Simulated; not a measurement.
Runs of the program on SrCo2P2. Symmetry: I4/mmm, No. 139, tetragonal system. The conventional cell has a = 3.794 Å, b = 3.794 Å, c = 11.610 Å, α = 90.00°, β = 90.00°, γ = 90.00°. Sr (site symmetry 4/mmm) is surrounded by 8 P at 3.18 Å and 8 Co at 3.47 Å. Around Co (site symmetry -4m2) lie 4 P at 2.24 Å. P (site symmetry 4mm) has 4 Co at 2.24 Å as nearest neighbours.

```tsv
task	level	spin	cell	k mesh	cutoff (eV)	points for each segment of the path	gap on the mesh (eV)	pressure (GPa)	moment (μB)	largest force (eV/Å)
band structure	r2SCAN	non-collinear, ferromagnetic start, SOC	as given	7 × 7 × 7	500	14	none	-4.2	1.05	1.16
band structure	r2SCAN	collinear, ferromagnetic start	as given	10 × 10 × 10	500	14	none	-4.2	(b)	1.18
band structure	revPBE	collinear, ferromagnetic start	as given	10 × 10 × 10	420	14	none	0.0	0.71	(c)
relaxation of cell and atoms	RPBE	collinear, ferromagnetic start	relaxed	10 × 10 × 10	420	-	-	0.0	0.88	-
band structure	RPBE	collinear, ferromagnetic start	as given	10 × 10 × 10	420	14	none	(a)	0.71	0.50
```

Alike in all rows: potentials or basis built-in PAW; smearing fermi-dirac 0.05 eV.

Q: Fill in the values left out.

A: (a) 0.8; (b) 0.95; (c) 0.53.

Caveats: the PAW data sets come from PBE, with cores solved anew for the run's functional, which leaves a small shift of forces and pressure; the magnetic or orbital state may not be the lowest (some runs); forces of over 1 eV/Å show positions far from the minimum, so gaps and moduli don't describe the material at rest (some runs); the plane-wave basis is chosen anew once the cell has moved, so the energies of steps on either side of that aren't comparable (some runs).

A k mesh can miss the band edges, and rows without SOC leave out spin-orbit coupling on Sr.

A gap of «none» marks a metal or a gap under the smearing width.

Runs at the PBE level aren't shown here.

Wall-clock times with 5 atoms in the input: revPBE band structure, 25 s; RPBE band structure, 36 s; r2SCAN band structure, 45 s; RPBE cell relaxation, 85 s; r2SCAN band structure with spin-orbit coupling, 3.2 min. They ran on 2 threads of AMD EPYC 9R45 (Zen 5) or Intel Xeon 6975P-C (Granite Rapids). Launch command: `dft run input.yaml --threads 2 --pin off --max-ram 5632MiB --backend cpu --events-out ev --progress --plain --runs-dir out`. This isn't a like-for-like benchmark. The hosts were shared, and the program was a development build.
